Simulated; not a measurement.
ThTe:

```
CELL_PARAMETERS angstrom
3.83800 0.00000 0.00000
0.00000 3.83800 0.00000
0.00000 0.00000 3.83800
ATOMIC_POSITIONS crystal
Th 0.50000 0.50000 0.50000
Te 0.00000 0.00000 0.00000
```

* Program: an electronic-structure code
* Task: single point
* Functional: PBE
* Potentials or basis: all-electron LAPW, scalar-relativistic
* Cutoff: 153 eV (chosen from the basis error)
* Basis error allowed: 0.001 eV/atom
* k mesh: 7 × 7 × 7
* Occupations: fermi-dirac, width 0.05 eV
* Spin: no spin polarisation

On this cell: pressure 1.2 GPa; largest force zero by symmetry; band gap on the k mesh none (metal or under the smearing width).

The same run follows on a disturbed copy (atoms moved at random, drawn with an rms of 0.05 Å):

```
Th Te
1.0
     3.83800    0.00000    0.00000
     0.00000    3.83800    0.00000
     0.00000    0.00000    3.83800
Th Te
1 1
Direct
  0.49367 0.50315 0.49717
  0.99287 0.00682 0.01221
```

Problem. What does the disturbed cell give?

Solution. The energy (extrapolated to zero smearing) moves by +3.8 meV/atom; pressure 1.3 GPa; largest force 0.258 eV/Å; band gap on the k mesh none (metal or under the smearing width).

Forces in eV/Å, atoms in the order of the input:
```
Th  -0.013  0.062  0.250
Te   0.013 -0.062 -0.250
```

Stress tensor (GPa, compression positive):
```
 1.27  0.00 -0.01
 0.00  1.27  0.05
-0.01  0.05  1.24
```

Caveats: spin-orbit coupling is left out, which moves the levels of the heavy elements.

Run times: of two timed runs behind this (PBE single point; inputs of 2 atoms), the shorter needed 3.4 s of wall time and the longer 32 s, on 2 threads of AMD EPYC 7R43 (Zen 3). Launch command: `dft run input.yaml --threads 2 --pin off --max-ram 6144MiB --backend cpu --events-out ev --progress --plain --runs-dir out`. The hosts were shared, and the program was a development build.
